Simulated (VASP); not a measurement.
TaAl3: single point with PBE

TaAl3:

```
Ta Al
1.0
    -1.92060    1.92060    4.27010
     1.92060   -1.92060    4.27010
     1.92060    1.92060   -4.27010
Ta Al
1 3
Direct
  0.49611 0.48527 0.99469
  0.25362 0.74723 0.50287
  0.74485 0.26540 0.51479
  0.98607 0.99450 0.99078
```

The cell isn't the ideal one: atoms moved at random, drawn with an rms of 0.05 Å.

```json
{
  "Program": "VASP 6.6.1",
  "Task": "single point",
  "Functional": "PBE",
  "Potentials or basis": "VASP PAW PBE potentials, release 64 (Ta_pv, Al)",
  "Cutoff": "520 eV",
  "k mesh": "10 × 10 × 10",
  "Occupations": "fermi-dirac, width 0.05 eV",
  "Spin": "no spin polarisation",
  "Further INCAR settings": "ALGO = Normal; EDIFF = 1e-07; NBANDS = 18"
}
```

```
Pressure               : 2.1 GPa
Largest force          : 0.753 eV/Å
Band gap on the k mesh : none (metal or under the smearing width)
```

Forces on the atoms (eV/Å):
```
Ta   0.517 -0.395  0.379
Al   0.282 -0.210 -0.321
Al  -0.637  0.173 -0.210
Al  -0.162  0.433  0.152
```

Stress tensor (GPa, compression positive):
```
 2.22 -0.25  0.54
-0.25  2.17  0.18
 0.54  0.18  1.77
```

Levels at points of the mesh, in eV from the Fermi level:
```
           k point  band 7  band 8  band 9  band 10  band 11  band 12  band 13  band 14
(0.00, 0.00, 0.00)   -2.87   -2.25   -2.25     0.13     1.27     1.30     1.70     1.94
(0.50, 0.00, 0.00)   -3.33   -2.29   -1.32    -0.34     1.61     1.67     2.50     3.09
(0.00, 0.50, 0.00)   -3.33   -2.32   -1.30    -0.34     1.59     1.78     2.49     3.07
(0.00, 0.50, 0.50)   -3.32   -2.26   -1.37    -0.34     1.54     1.61     2.54     3.07
(0.50, 0.00, 0.50)   -3.32   -2.24   -1.40    -0.32     1.41     1.60     2.56     3.08
(0.50, 0.50, 0.00)   -4.20   -3.43   -3.09    -2.16     1.10     2.09     2.41     2.71
(0.00, 0.00, 0.50)   -4.18   -3.44   -3.09    -2.16     1.10     2.09     2.40     2.72
(0.50, 0.50, 0.50)   -1.45   -1.40   -1.26    -0.04    -0.04     0.35     2.88     5.22
```

It took 7.8 min on 1 thread of AMD EPYC 9R45 (Zen 5), with other jobs on the host, peak memory 0.62 GiB.

The run has no spin-orbit coupling, so splittings on Ta are missing.
